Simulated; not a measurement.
# BaCo2As2 (I4/mmm): magnetic orders compared, part 2 of 2

Aim: at the geometry relaxed with parallel moments, start BaCo2As2 (I4/mmm) in several magnetic orders and compare their energies.

DFT LDA, scalar-relativistic, plane waves, PAW. The steps go on from the part before.

## 7. Antiferromagnetic, propagation vector (1/2, 1/2, 0)

input.yaml reads:

```yaml
crystal:
  lattice:
    - [1.8850263801, -1.8850263801, -6.3675471974]
    - [1.8850263801, -1.8850263801, 6.3675471974]
    - [-3.7700527602, -3.7700527602, 0.0]
  atoms:
    - { symbol: Ba, position: [0.0, 0.0, 0.0] }
    - { symbol: Co, position: [-0.5, 0.0, -0.25], spin: 1.5 }
    - { symbol: Co, position: [0.0, 0.5, -0.25], spin: 1.5 }
    - { symbol: As, position: [-0.6499872198, 0.6499872198, 0.0] }
    - { symbol: As, position: [-0.3500127802, 0.3500127802, 0.0] }
    - { symbol: Ba, position: [0.5, 0.5, 0.5] }
    - { symbol: Co, position: [0.0, 0.5, 0.25], spin: -1.5 }
    - { symbol: Co, position: [0.5, 1.0, 0.25], spin: -1.5 }
    - { symbol: As, position: [-0.1499872198, 1.1499872198, 0.5] }
    - { symbol: As, position: [0.1499872198, 0.8500127802, 0.5] }
basis:
  ecutwfc: 420
  ecutrho_ratio: 4
kpoints:
  mp_grid: { grid: [6, 6, 6] }
hamiltonian:
  xc: lda
scf:
  occupations: { method: gaussian, width: 0.05 }
  lower_state_search: "off"
output:
  forces: true
  stress: true
  eigenvalues: true
  populations: true
magnetization:
  spin_polarized: true
```

On the command line:

```console
dft run input.yaml --threads 4 --pin off --max-ram 10240MiB --backend cpu --events-out ev --progress --plain --runs-dir out
```

The program printed, cut to the lines that bear on the results:

```text
Warning: RAYON_NUM_THREADS=4 ignored (pool sized by the plan → 4); use --threads N
[...]
Pseudopotentials: kind: paw
Pseudopotential: Ba, paw, valence charge 10, recommended cutoff 420 eV (normal), Ba.paw
Pseudopotential: Co, paw, valence charge 17, recommended cutoff 420 eV (normal), Co.paw
Pseudopotential: As, paw, valence charge 15, recommended cutoff 420 eV (normal), As.paw
Functional definition: SPW92
[...]
Crystal: 10 atoms, lattice volume = 181.008 Å³
Basis set: ecut = 420 eV, 3561 PW (Γ)
Bands: 93, of which v1, the nominal top of the filled ones, is band 74 counted from 1 (73 counted from 0)
Symmetry: 8 space group operations
Space group: Cmme (ITA 67), of the structure as read, at distance tolerance 5.7e-5 Å
Magnetic group: BNS 67.510 (UNI 608), of the structure as read, at distance tolerance 5.7e-5 Å
k-points: 52 of 216
[...]
Starting moments: Σ|m| = 6 μB on 4 of 10 sites
Starting magnetic order: antiferromagnet; a translation exchanges its spin sublattices: spin-degenerate at every k-point
[...]
WARN: the starting moments were not kept: the SCF closed with an absolute magnetisation of 3.0e-5 μB, where they sum to 6 μB in size (4 sites). That is at most 0.1 of that sum. Measured as dr2_m measures the in/out step, that magnetisation stands 5.1e-10 eV from none, at or under the [...]
  atom   1  Ba     0.00000000     0.00000000     0.00000000
  atom   2  Co     0.00000000     0.00000000     0.00000000
  atom   3  Co     0.00000000     0.00000000     0.00000000
  atom   4  As     0.00000000     0.00000000     0.00349665
  atom   5  As     0.00000000     0.00000000    -0.00349665
  atom   6  Ba    -0.00000000    -0.00000000     0.00000000
  atom   7  Co    -0.00000000     0.00000000     0.00000000
  atom   8  Co    -0.00000000     0.00000000     0.00000000
[...]
--- Stress (GPa, compression-positive) ---
        0.073956      -0.030726       0.000000
       -0.030726       0.073956       0.000000
       -0.000000       0.000000      -0.112542
  P = ⅓ Tr σ = 0.0118 GPa (0.118 kbar)
--- Band table (eV; the first three rows and the last of 104) ---
[...]
--- Löwdin populations: 10 sites ---
  site symbol       q [e]    m [muB]
     0     Ba      8.3352     0.0000
     1     Co     16.6367    -0.0000
     2     Co     16.6367    -0.0000
     3     As     15.6979    -0.0000
     4     As     15.6979    -0.0000
     5     Ba      8.3352     0.0000
     6     Co     16.6367     0.0000
     7     Co     16.6367     0.0000
     8     As     15.6979    -0.0000
     9     As     15.6979    -0.0000
  spilling = 0.013455 (of n_electrons = 148.000000)
```

Run time: 55 s. Hardware: 4 threads of Arm Neoverse V1, shared host; peak memory 1.4 GiB.

Result: volume 18.101 Å³/atom, pressure 0.01 GPa, a metal on this mesh, no moment left.

In this order, neighbours among magnetic atoms: 2 of 4 parallel, 0 of 4 parallel (shell by shell, nearest first).

## 8. Antiferromagnetic, propagation vector (1/2, 1/2, 0)

input.yaml: that of step 7 with these lines changed.

```diff
@@ -8,3 +8,3 @@
     - { symbol: Co, position: [-0.5, 0.0, -0.25], spin: 1.5 }
-    - { symbol: Co, position: [0.0, 0.5, -0.25], spin: 1.5 }
+    - { symbol: Co, position: [0.0, 0.5, -0.25], spin: -1.5 }
     - { symbol: As, position: [-0.6499872198, 0.6499872198, 0.0] }
@@ -13,3 +13,3 @@
     - { symbol: Co, position: [0.0, 0.5, 0.25], spin: -1.5 }
-    - { symbol: Co, position: [0.5, 1.0, 0.25], spin: -1.5 }
+    - { symbol: Co, position: [0.5, 1.0, 0.25], spin: 1.5 }
     - { symbol: As, position: [-0.1499872198, 1.1499872198, 0.5] }
```

On the command line:

```console
dft run input.yaml --threads 4 --pin off --max-ram 10240MiB --backend cpu --events-out ev --progress --plain --runs-dir out
```

The program printed, cut to the lines that bear on the results:

```text
Warning: RAYON_NUM_THREADS=4 ignored (pool sized by the plan → 4); use --threads N
[...]
[... 5 set-up lines as earlier in the session ...]
[...]
Crystal: 10 atoms, lattice volume = 181.008 Å³
Basis set: ecut = 420 eV, 3561 PW (Γ)
Bands: 93, of which v1, the nominal top of the filled ones, is band 74 counted from 1 (73 counted from 0)
[... 1 set-up line as earlier in the session ...]
Space group: Cccm (ITA 66), of the structure as read, at distance tolerance 5.7e-5 Å
Magnetic group: BNS 66.500 (UNI 598), of the structure as read, at distance tolerance 5.7e-5 Å
k-points: 52 of 216
[...]
Starting moments: Σ|m| = 6 μB on 4 of 10 sites
Starting magnetic order: antiferromagnet; a translation exchanges its spin sublattices: spin-degenerate at every k-point
[...]
WARN: the starting moments were not kept: the SCF closed with an absolute magnetisation of 1.2e-5 μB, where they sum to 6 μB in size (4 sites). That is at most 0.1 of that sum. Measured as dr2_m measures the in/out step, that magnetisation stands 8.6e-11 eV from none, at or under the [...]
  atom   1  Ba     0.00000000    -0.00000000     0.00000000
  atom   2  Co     0.00000000     0.00000000     0.00000000
  atom   3  Co     0.00000000     0.00000000     0.00000000
  atom   4  As    -0.00000000     0.00000000     0.00349356
  atom   5  As     0.00000000    -0.00000000    -0.00349356
  atom   6  Ba     0.00000000    -0.00000000     0.00000000
  atom   7  Co     0.00000000     0.00000000     0.00000000
  atom   8  Co     0.00000000     0.00000000     0.00000000
[...]
--- Stress (GPa, compression-positive) ---
        0.073857      -0.030722       0.000000
       -0.030722       0.073857       0.000000
        0.000000      -0.000000      -0.112588
  P = ⅓ Tr σ = 0.0117 GPa (0.117 kbar)
--- Band table (eV; the first three rows and the last of 104) ---
[...]
--- Löwdin populations: 10 sites ---
  site symbol       q [e]    m [muB]
     0     Ba      8.3352     0.0000
     1     Co     16.6367    -0.0000
     2     Co     16.6367     0.0000
     3     As     15.6979     0.0000
     4     As     15.6979     0.0000
     5     Ba      8.3352     0.0000
     6     Co     16.6367     0.0000
     7     Co     16.6367    -0.0000
     8     As     15.6979     0.0000
     9     As     15.6979     0.0000
  spilling = 0.013455 (of n_electrons = 148.000000)
```

It took 53 s on 4 threads of Arm Neoverse V1, shared host; peak memory 1.4 GiB.

In short: volume 18.101 Å³/atom, pressure 0.01 GPa, no gap, no moment left.

In this order, neighbours among magnetic atoms: 2 of 4 parallel, 0 of 4 parallel (shell by shell, nearest first).

## 9. No spin polarisation

input.yaml reads:

```yaml
crystal:
  lattice:
    - [-1.8850263801, 1.8850263801, 6.3675471974]
    - [1.8850263801, -1.8850263801, 6.3675471974]
    - [1.8850263801, 1.8850263801, -6.3675471974]
  atoms:
    - { symbol: Ba, position: [0.0, 0.0, 0.0] }
    - { symbol: Co, position: [0.75, 0.25, 0.5] }
    - { symbol: Co, position: [0.25, 0.75, 0.5] }
    - { symbol: As, position: [0.6499872198, 0.6499872198, 0.0] }
    - { symbol: As, position: [0.3500127802, 0.3500127802, 0.0] }
basis:
  ecutwfc: 420
  ecutrho_ratio: 4
kpoints:
  mp_grid: { grid: [14, 14, 14] }
hamiltonian:
  xc: lda
scf:
  occupations: { method: gaussian, width: 0.05 }
output:
  forces: true
  stress: true
  eigenvalues: true
```

On the command line:

```console
dft run input.yaml --threads 4 --pin off --max-ram 10240MiB --backend cpu --events-out ev --progress --plain --runs-dir out
```

The program printed, cut to the lines that bear on the results:

```text
Warning: RAYON_NUM_THREADS=4 ignored (pool sized by the plan → 4); use --threads N
[...]
[... 5 set-up lines as earlier in the session ...]
[...]
Crystal: 5 atoms, lattice volume = 90.504 Å³
Basis set: ecut = 420 eV, 1785 PW (Γ), FFT grids on a1+a3, a2+a3, a3
Bands: 45, of which v1, the nominal top of the filled ones, is band 37 counted from 1 (36 counted from 0)
[... 1 set-up line as earlier in the session ...]
Space group: I4/mmm (ITA 139), of the structure as read, at distance tolerance 4.5e-5 Å
k-points: 244 of 2744
[...]
SCF iter   1: F=—  HF=-25456.048470 eV  |F-HF|=—  |Δ(HF+E_count)|=         —  Δρ=1.31e-2  dr2=8.35e-2  ethr=1.77e-3  ⟨swp⟩=8.2  Hψ=51338  notcnv=0  defer=78
[...]
SCF iter   8: F=-25456.037097 eV  HF=-25456.037097 eV  |F-HF|=4.10e-8  |Δ(HF+E_count)|=   9.02e-8  Δρ=6.79e-6  dr2=5.39e-8  ethr=1.35e-10  ⟨swp⟩=10.4  Hψ=58604  notcnv=0
[...]
SCF converged after 8 iterations
Free energy (F): -25456.037097 eV
[...]
E sigma→0 (E₀):  -25456.034127 eV
Entropy (-TS):   -0.005942 eV (-1.188 meV/atom)
Fermi energy:    13.918817 eV
[...]
--- Forces (eV/Å), atoms counted from 1 ---
  atom   1  Ba     0.00000000     0.00000000     0.00000000
  atom   2  Co     0.00000000     0.00000000     0.00000000
  atom   3  Co     0.00000000     0.00000000     0.00000000
  atom   4  As     0.00000000     0.00000000     0.00035057
  atom   5  As     0.00000000     0.00000000    -0.00035057
[...]
--- Stress (GPa, compression-positive) ---
        0.002962       0.000000       0.000000
        0.000000       0.002962       0.000000
        0.000000       0.000000       0.006214
  P = ⅓ Tr σ = 0.0040 GPa (0.040 kbar)
--- Band table (eV; the first three rows and the last of 244) ---
[...]
```

It took 19 s on 4 threads of Arm Neoverse V1, shared host; peak memory 0.93 GiB.

Read off: volume 18.101 Å³/atom, pressure 0.00 GPa, a metal on this mesh.

## 10. Comparison

Orders of one name are numbered as they were run above.

| order | above the lowest (meV/atom) | largest moment (μB) | pressure (GPa) | gap on the mesh (eV) | order kept |
| --- | --- | --- | --- | --- | --- |
| ferromagnetic | 0.0 | 0.00 | 0.0 | 0.00 | no |
| antiferromagnetic, in the cell as typed | 0.0 | 0.00 | 0.0 | 0.00 | no |
| antiferromagnetic, propagation vector (1, 1, 1) (1) | 0.0 | 0.00 | 0.0 | 0.00 | no |
| antiferromagnetic, propagation vector (1, 1, 1) (2) | 0.0 | 0.00 | 0.0 | 0.00 | no |
| antiferromagnetic, propagation vector (1/2, 1/2, 0) (1) | 0.0 | 0.00 | 0.0 | 0.00 | no |
| antiferromagnetic, propagation vector (1/2, 1/2, 0) (2) | 0.0 | 0.00 | 0.0 | 0.00 | no |
| no spin polarisation | 0.0 | 0.00 | 0.0 | 0.00 | yes |

The first row is the run of the earlier session that started with parallel moments (-5091.2068 eV/atom). A larger cell is measured against the parallel state in that same cell where that was run, so that mesh errors cancel.

The work goes on in this order: no spin polarisation, the lowest.

## 11. Relaxing the chosen order

input.yaml: that of step 9 with these lines changed.

```diff
@@ -24 +24,5 @@
   eigenvalues: true
+relax:
+  f_tol: 0.01
+  max_steps: 30
+  cell: { stress_tol: 0.05 }
```

On the command line:

```console
dft run input.yaml --threads 4 --pin off --max-ram 10240MiB --backend cpu --events-out ev --progress --plain --runs-dir out
```

The program printed, cut to the lines that bear on the results:

```text
Warning: RAYON_NUM_THREADS=4 ignored (pool sized by the plan → 4); use --threads N
[...]
[... 5 set-up lines as earlier in the session ...]
[...]
Crystal: 5 atoms, lattice volume = 90.504 Å³
Basis set: ecut = 420 eV, 1785 PW (Γ), FFT grids on a1+a3, a2+a3, a3
Bands: 45, of which v1, the nominal top of the filled ones, is band 37 counted from 1 (36 counted from 0)
[... 2 set-up lines as earlier in the session ...]
k-points: 244 of 2744
[...]
  atom   5  As     0.00000000     0.00000000    -0.00032573
[...]
--- Stress (GPa, compression-positive) ---
        0.003357      -0.000000       0.000000
       -0.000000       0.003357       0.000000
        0.000000       0.000000       0.005613
  P = ⅓ Tr σ = 0.0041 GPa (0.041 kbar)
--- Band table (eV; the first three rows and the last of 244) ---
[...]
--- Relaxed structure (1 steps of the walk, 1 accepted, 1 SCFs on fresh bases) ---
  F+E_penalty+E_count = -25456.03709737 eV   max|allowed force component| = 3.257e-4 eV/Å   (the final SCF, on the basis selected at the relaxed cell)
  cell:  # Å, volume = 90.5038 Å³
    - [-1.8850263801, 1.8850263801, 6.3675471974]
    - [1.8850263801, -1.8850263801, 6.3675471974]
    - [1.8850263801, 1.8850263801, -6.3675471974]
  atoms:
    - { symbol: Ba, position: [0.0, 0.0, 0.0] }
    - { symbol: Co, position: [0.7499999999999999, 0.25, 0.5] }
    - { symbol: Co, position: [0.25, 0.7499999999999999, 0.5] }
    - { symbol: As, position: [0.6499872198, 0.6499872198, 0.0] }
    - { symbol: As, position: [0.3500127802, 0.3500127802, 0.0] }
```

It took 41 s on 4 threads of Arm Neoverse V1, shared host; peak memory 0.96 GiB.

The steps of the relaxation:

| step | energy from step 1 (meV/atom) | largest force component (eV/Å) | pressure (GPa) | volume (Å³/atom) |
| --- | --- | --- | --- | --- |
| 1 | 0.0 | 0.000 | 0.00 | 18.101 |
| 2 | 0.0 | 0.000 | 0.00 | 18.101 |

Step 1 is the start. Step 2 repeats the geometry before it on a plane-wave basis chosen anew for the final cell, which leaves the energy as it was.

In short: volume 18.101 Å³/atom, pressure 0.00 GPa, metallic.

## 12. What came out

This closing draws on all 2 parts.

| quantity | value |
| --- | --- |
| orders tried | 7 |
| lowest | no spin polarisation |
| largest moment there | 0.00 μB |
| volume in the chosen order | 18.10 Å³/atom at 0.00 GPa |

**Reading.** Of the orders that kept their pattern, the lowest is: no spin polarisation. Where the order wasn't kept, moments died or turned during the run, so that row belongs to another state than the one started. Only these orders were tried, at zero temperature; the one found in experiment may not be among them. A run loses the moments it was seeded with; other starts can end magnetic.
